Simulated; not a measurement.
InF3 (started from an entry of an open crystallographic database), relaxed with r2SCAN: 5 runs in a plane-wave code, each a construction of maximally localised Wannier functions. It is trigonal, R-3c (No. 167); conventional cell a = 5.297 Å, c = 14.601 Å, 14.78 Å³ an atom. In is surrounded by 6 F at 2.08 Å; F is surrounded by 2 In at 2.08 Å. No spin polarisation and no zero-point or thermal motion.

```xyz
8
Lattice="2.6485 1.5291 4.8670 -2.6485 1.5291 4.8670 0.0000 -3.0583 4.8670" Properties=species:S:1:pos:R:3 pbc="T T T"
In    0.0000    0.0000    0.0000
In    0.0000    0.0000    7.3005
F     0.7041    1.5291    8.5172
F    -1.6763   -0.1548    8.5172
F     0.9722   -1.3743    8.5172
F    -0.7041   -1.5291    6.0837
F     1.6763    0.1548    6.0837
F    -0.9722    1.3743    6.0837
```

Windows count from the top of the filled bands; a dash means that no such window was set (without an outer window there is no disentanglement). Rows marked drawn have settings drawn at random (some not listed).

```tsv
functional	SCF mesh	trial orbitals	functions	mesh	window (eV)	frozen (eV)	settings	Ω total (Å²)	Ω invariant (Å²)	largest spread (Å²)	least projectability	interpolation miss of the model's filled bands (eV, to the nearest computed level)
PBE	4×4×4	F s, F p	24	4×4×4	–	–	drawn	13.85	12.33	0.67	0.83	0.002
PBE	4×4×4	F s, F p	24	6×6×6	–	–	chosen	14.04	12.54	0.68	0.83	0.000
PBE	4×4×4	F p	18	4×4×4	–	–	chosen	13.32	13.24	0.82	0.83	0.001
r2SCAN	4×4×4	F s, F p	24	4×4×4	–	–	chosen	13.42	11.89	0.64	0.85	0.001
r2SCAN	4×4×4	F p	18	4×4×4	–	–	chosen	12.94	12.87	0.79	0.85	0.001
```

No spin-orbit coupling is included; it can move band edges with weight on the heavy atoms by tenths of an eV.

Time and hardware: 5 timed runs behind this (inputs of 8 atoms) needed 5.1 to 12 s of wall time each (median 8.4 s), on 4 threads of Arm Neoverse V1. Launch command: `dft run input.yaml --threads 4 --pin off --max-ram 5529MiB --backend cpu --events-out ev --progress --plain --runs-dir out`. The hosts were shared with other jobs. The program was a development build.
